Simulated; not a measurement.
## CsPbCl3 with scf.mixing, scf.max_iter changed

All numbers are calculated (PBE, no spin polarisation, no spin-orbit coupling; PAW set soft_2, 420 eV, k-mesh 4×4×4), not measured. These are the settings of the reference run.

Cell:

```
Cs Pb Cl
1.0
     5.73922    0.00000    0.00000
     0.00000    5.73922    0.00000
     0.00000    0.00000    5.73922
Cs Pb Cl
1 1 3
Direct
  0.00000 0.00000 0.00000
  0.50000 0.50000 0.50000
  0.00000 0.50000 0.50000
  0.50000 0.00000 0.50000
  0.50000 0.50000 0.00000
```

The reference run of this cell is solved again as a single point with these keys changed:

| key | reference run | changed run |
| --- | --- | --- |
| scf.mixing | not typed | {algorithm: anderson, beta: 0.001, ndim: 1} |
| scf.max_iter | not typed | 50 |

Does this change matter?



```
                                    quantity  reference run  changed run
energy, changed less reference (meV an atom)              0          0.0
                              pressure (GPa)            0.0          0.0
                        largest force (eV/Å)           0.00         0.00
                        gap on the mesh (eV)           2.21         2.21
```

The results hardly move, so the changed setting does no harm here. It took 35 iterations.

Caveats: a single point, atoms not relaxed again; semilocal functionals make gaps too small and can close them.

Timing: two timed runs behind this (inputs of 5 atoms) took 2.8 s of wall time each, on 8 threads of Arm Neoverse V1. Among them: PBE cell relaxation, 2.8 s. Launch command: `dft run input.yaml --threads 8 --pin off --max-ram 14336MiB --backend cpu --events-out ev --progress --plain --runs-dir out`. The hosts were shared with other jobs. The program was a development build.
